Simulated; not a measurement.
A plane-wave DFT run (scalar-relativistic PAW potentials unless the input names others): input and command.

```yaml
crystal:
  lattice:
    - [3.1830776023, 0.0, 0.0]
    - [0.0, 3.1830776023, 0.0]
    - [0.0, 0.0, 25.752327273]
  atoms:
    - { symbol: Hf, position: [0.5, 0.5, 0.330067256] }
    - { symbol: "N", position: [0.0, 0.0, 0.330067256] }
    - { symbol: Hf, position: [0.0, 0.0, 0.4174681241] }
    - { symbol: "N", position: [0.5, 0.5, 0.4174681241] }
    - { symbol: Hf, position: [0.5, 0.5, 0.5041111544] }
    - { symbol: "N", position: [0.0, 0.0, 0.5031562087] }
    - { symbol: Hf, position: [0.0, 0.0, 0.5875774617] }
    - { symbol: "N", position: [0.5, 0.5, 0.6078218145] }
    - { symbol: H, position: [0.5, 0.5, 0.648756346] }
basis:
  ecutwfc: 420
kpoints:
  mp_grid: { grid: [9, 9, 1] }
hamiltonian:
  xc: pbesol
  pseudopotentials: { kind: nc }
scf:
  occupations: { method: gaussian, width: 0.1 }
  max_iter: 75
output:
  forces: true
  eigenvalues: true
efield:
  axis: 3
  dipole_correction: true
  ramp_width: 0.04
magnetization:
  spin_polarized: true
  spin_orbit: true
```

```bash
dft run input.yaml --threads 2 --pin off --max-ram 5120MiB --backend cpu --events-out ev --progress --plain --runs-dir out
```

Task: Will this input run?

Result: The program refuses it, because of spin-orbit coupling on scalar files and without noncollinear: true (magnetization: not typed → {"spin_polarized": true, "spin_orbit": true}; hamiltonian.pseudopotentials: not typed → {"kind": "nc"}). Without those keys it is accepted.

Abridged log:
```
Error: 2 input errors — fix all and re-run
  1. inconsistent input (magnetization.spin_orbit, magnetization.noncollinear): true requires noncollinear: true — spin–orbit coupling acts on 2-spinor wavefunctions; set both flags
  2. inconsistent input (magnetization.spin_orbit, hamiltonian.pseudopotentials.kind): true requires a fully-relativistic hamiltonian.pseudopotentials.kind (nc_fr or paw_fr), or kind: all_electron without datasets and paw, which then solves Dirac's equation on LAPW. paw_fr resolves this project's PAW files (source: dft) by j as it reads them
```